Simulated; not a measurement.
## Point defect: N vacancy in GaN

These are results of DFT PBE, scalar-relativistic, plane waves, PAW, not measurements. Settings: 420 eV cutoff, 2×2×2 k-mesh, Gaussian smearing of 0.01 eV, collinear spin in charge 0, +2 alone.

Host crystal, relaxed:

```
Ga N
1.0
     3.21837    0.00000    0.00000
    -1.60919    2.78719    0.00000
     0.00000    0.00000    5.24317
Ga N
2 2
Direct
  0.66667 0.33333 0.49913
  0.33333 0.66667 0.99913
  0.66667 0.33333 0.87587
  0.33333 0.66667 0.37587
```

Supercell of 48 atoms, rows in host cell vectors: 0 2 -1; 2 0 -1; -2 -2 -1. Atoms relax at the host's cell, keeping the symmetry that the supercell leaves at the site. The cell is small, so energies carry finite-size errors of tenths of an eV. The host's Kohn–Sham gap is 1.71 eV. Atoms are taken from and returned to the elements' standard states. Charged cells are corrected for image charges with the computed static dielectric tensor (mean 10.9) and aligned with the host's potential at far atoms (alignment terms reach 0.51 eV; the program doubts the alignment in some charges, where it is up to 0.51 eV). No band-filling term is added, and the Fermi level counts from the host's valence band top.

Starting moments were lost in some runs.

Defect: N vacancy at (0.667, 0.333, 0.876) of the host cell.

Problem. What is the formation energy of the neutral defect?

Solution. 3.52 eV.

Problem. Does the neutral defect carry a moment, and how do its surroundings relax?

Solution. It adds no moment. The nearest neighbours before are 3 Ga at 1.97 Å, 1 Ga at 1.98 Å; after relaxation the atoms near the site are 3 Ga at 1.93 Å, 1 Ga at 1.97 Å; the largest move is 0.04 Å.

Problem. Charges +2, +1, 0 were computed. Which is stable where in the gap?

Solution. Among the charges computed the stable one is +1 at the valence band top and stays so across the gap. In charge 0 the extra carrier would gain by moving to a band edge of the host, so it isn't bound in the gap. In charge +2, 0 the cell has partly filled bands: a level of the defect may be part filled, the carrier may sit in the host's bands, or levels may cross between the k points, so transitions that involve it are doubtful. Levels between neighbouring charges: (+2/+1) -0.19 eV, (+1/0) 2.15 eV.

Run times: 6 of the runs behind this (inputs of 2 to 48 atoms) took 4 s to 3.3 min of wall time each (median 42 s), on 1 to 4 threads of Arm Neoverse V1 or virtual AMD Turin (Zen 5), where recorded. For example: PBE single point (48 atoms), 11 s on 4 threads; PBE relaxation (3 runs, 47 atoms), 57 s to 3.3 min each on 4 threads. Launch command of the longest: `dft run input.yaml --threads 4 --pin off --max-ram 10240MiB --backend cpu --events-out ev --progress --plain --runs-dir out`. Each time covers all that its run computed. Some machines were shared, and the program was a development build.
